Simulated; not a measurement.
A run of the program is set up as follows.

File input.yaml:

```yaml
crystal:
  lattice: { a: 2.9194, b: 2.9194, c: 4.713, alpha: 90.0, beta: 90.0, gamma: 120.0000000001 }
  atoms:
    - { symbol: Ti, position: [0.330681, 0.645055, 0.7246] }
    - { symbol: Ti, position: [0.679151, 0.350969, 0.270743] }
    - { symbol: O, position: [0.03253, -0.002359, -0.007204] }
kpoints:
  mp_grid: { grid: [10, 10, 6] }
  band_path:
    path:
      - [0.0, 0.0, 0.0]
      - [0.5, 0.0, 0.0]
      - [0.3333333333, 0.3333333333, 0.0]
      - [0.0, 0.0, 0.0]
      - [0.0, 0.0, 0.5]
      - [0.5, 0.0, 0.5]
      - [0.3333333333, 0.3333333333, 0.5]
      - [0.0, 0.0, 0.5]
    npoints: 6
scf:
  occupations: { method: methfessel_paxton, width: 0.15 }
hamiltonian:
  xc: pbe
  dispersion: d3bj
  pseudopotentials: { kind: all_electron, datasets: crystal }
output:
  forces: true
  stress: true
  eigenvalues: true
  fatbands: true
  dos: { projected: true, de: 0.1, e_range: [-10, 10] }
```

Potentials or basis: all-electron PAW datasets made for the crystal.

Run with:

```bash
$ dft run input.yaml --threads 2 --pin off --max-ram 5120MiB --backend cpu --events-out ev --progress --plain --runs-dir out
```

Estimate the band gap along the path.

none (metal or under the smearing width).

Estimate the largest force.

0.740 eV/Å.

States per cell in windows of 0.5 eV (zero at the Fermi level; states under -8 eV left out):
| from (eV) | total | Ti1 d | Ti2 d | O3 p | Ti2 p | Ti1 p | O3 s |
| --- | --- | --- | --- | --- | --- | --- | --- |
| -8.0 | 1.21 | 0.04 | 0.03 | 0.71 | 0.01 | 0.01 | 0.00 |
| -7.5 | 1.56 | 0.07 | 0.06 | 1.00 | 0.02 | 0.02 | 0.00 |
| -7.0 | 1.41 | 0.07 | 0.07 | 0.95 | 0.02 | 0.02 | 0.00 |
| -6.5 | 1.21 | 0.07 | 0.06 | 0.87 | 0.01 | 0.01 | 0.00 |
| -6.0 | 0.07 | 0.00 | 0.00 | 0.05 | 0.00 | 0.00 | 0.00 |
| -5.5 | 0.00 | 0.00 | 0.00 | 0.00 | 0.00 | 0.00 | 0.00 |
| -5.0 | 0.00 | 0.00 | 0.00 | 0.00 | 0.00 | 0.00 | 0.00 |
| -4.5 | 0.00 | 0.00 | 0.00 | 0.00 | 0.00 | 0.00 | 0.00 |
| -4.0 | 0.00 | 0.00 | 0.00 | 0.00 | 0.00 | 0.00 | 0.00 |
| -3.5 | 0.04 | 0.00 | 0.00 | 0.00 | 0.00 | 0.00 | 0.00 |
| -3.0 | 0.19 | 0.02 | 0.02 | 0.01 | 0.00 | 0.00 | 0.00 |
| -2.5 | 0.96 | 0.16 | 0.16 | 0.04 | 0.02 | 0.02 | 0.00 |
| -2.0 | 0.89 | 0.18 | 0.19 | 0.03 | 0.02 | 0.02 | 0.00 |
| -1.5 | 1.84 | 0.45 | 0.46 | 0.04 | 0.03 | 0.04 | 0.00 |
| -1.0 | 1.50 | 0.38 | 0.39 | 0.06 | 0.03 | 0.03 | 0.00 |
| -0.5 | 0.48 | 0.15 | 0.15 | 0.02 | 0.00 | 0.00 | 0.00 |
| 0.0 | 0.52 | 0.18 | 0.18 | 0.02 | 0.00 | 0.00 | 0.00 |
| 0.5 | 1.17 | 0.42 | 0.43 | 0.04 | 0.00 | 0.00 | 0.00 |
| 1.0 | 1.91 | 0.69 | 0.72 | 0.09 | 0.00 | 0.00 | 0.00 |
| 1.5 | 2.08 | 0.78 | 0.80 | 0.11 | 0.00 | 0.00 | 0.01 |
| 2.0 | 1.90 | 0.73 | 0.77 | 0.07 | 0.00 | 0.00 | 0.02 |
| 2.5 | 2.43 | 1.00 | 1.00 | 0.09 | 0.00 | 0.00 | 0.02 |
| 3.0 | 2.59 | 1.09 | 1.09 | 0.08 | 0.01 | 0.01 | 0.03 |
| 3.5 | 1.37 | 0.57 | 0.51 | 0.09 | 0.01 | 0.01 | 0.02 |
| 4.0 | 0.90 | 0.36 | 0.32 | 0.08 | 0.01 | 0.01 | 0.01 |
| 4.5 | 0.32 | 0.09 | 0.08 | 0.03 | 0.01 | 0.01 | 0.01 |
| 5.0 | 0.37 | 0.09 | 0.08 | 0.03 | 0.01 | 0.01 | 0.01 |
| 5.5 | 0.36 | 0.08 | 0.08 | 0.03 | 0.01 | 0.01 | 0.01 |
| 6.0 | 0.30 | 0.06 | 0.06 | 0.03 | 0.01 | 0.01 | 0.01 |
| 6.5 | 0.35 | 0.06 | 0.06 | 0.03 | 0.01 | 0.01 | 0.01 |
| 7.0 | 0.39 | 0.07 | 0.06 | 0.04 | 0.02 | 0.02 | 0.01 |
| 7.5 | 0.43 | 0.07 | 0.07 | 0.05 | 0.02 | 0.02 | 0.01 |

Caveat: the program warned that the printed levels may be off, so bands, gaps and densities of states are rough; semilocal functionals often make such compounds metallic where correlation or magnetic order opens a gap, which also shifts bond lengths.

Cost: the run behind this (3 atoms in its input) needed 2.7 min of wall time on 2 threads of Arm Neoverse N1, with a peak memory of 1.8 GiB. The host was shared, and the program was a development build.
